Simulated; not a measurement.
## CrF2: constraining the magnetisation

We look at CrF2: a measured crystal structure (space group P2_1/c), with 6 atoms per cell. Source: COD entry 9009095; it may be a high-temperature, high-pressure or metastable form.

```xyz
6
Lattice="3.5050 0.0000 0.0000 0.0000 4.7180 0.0000 -2.9693 0.0000 4.7016" Properties=species:S:1:pos:R:3 pbc="T T T"
Cr    0.0000    0.0000    0.0000
Cr   -1.4847    2.3590    2.3508
F     0.0049    1.4012    1.3964
F     2.0155    3.7602    0.9544
F     0.5308    3.3168    3.3052
F    -1.4798    0.9578    3.7472
```

Numbers behind element symbols give the atom's place in this list.

Computed with DFT, PBE, PAW, plane waves, scalar-relativistic (development build ahead of 0.2.0).

```
Plane-wave cutoff : 420 eV
k-point mesh      : 7×4×4 (Γ-centred)
Occupations       : Fermi–Dirac smearing, 0.05 eV
```

The total moment includes the space between the atomic spheres.

A semilocal functional without U tends to delocalise d and f electrons, and can give a metal where the real compound is an insulator.

For a metal this mesh leaves errors of several meV/atom.

The total moment of the cell is held fixed (separate Fermi levels for the two spins), shared at the start among the Cr atoms with one sign; no search for lower states follows. F is the free energy per cell, and F(lowest) that of the lowest run, the runs with a free moment included. A row is the solution that its start led to, not a proven minimum at that M. The run at M = 0 starts without moments and gives the spin-unpolarised solution; a state with cancelling moments wasn't tried, and may lie lower. The program warns that the SCF threshold is loose for stress, so pressures can be off by 0.1 GPa or more.

The run at M = 4.00 μB took 24 s on 2 threads of Arm Neoverse V1, with other jobs on the host, peak memory 0.47 GiB.

```csv
fixed M (μB/cell),F − F(lowest) (meV/cell),moments of Cr1 Cr2 (μB),absolute moment (μB),pressure (GPa)
0.00,4760,0.00 0.00,0.00,-7.4
2.00,3444,0.81 0.81,3.54,-2.0
4.00,2289,1.61 1.61,5.12,-0.2
6.00,1753,2.38 2.38,6.09,-0.7
8.00,0,3.07 3.07,8.06,2.7
```

The lowest fixed-moment run is the one at M = 8.00 μB (0 meV). With the constraint released: “parallel moments, free total moment [Cr1 3.00, Cr2 3.00 μB]” ends at 8.00 μB, 0 meV; “parallel moments scaled by 0.1, free total moment [Cr1 0.30, Cr2 0.30 μB]” ends at 8.00 μB, 0 meV. No free run was started from opposed moments. At M = 2.00 μB the absolute moment far exceeds M, as opposite spins partly cancel within or between atoms, so the M = 0 row needn't join the others.
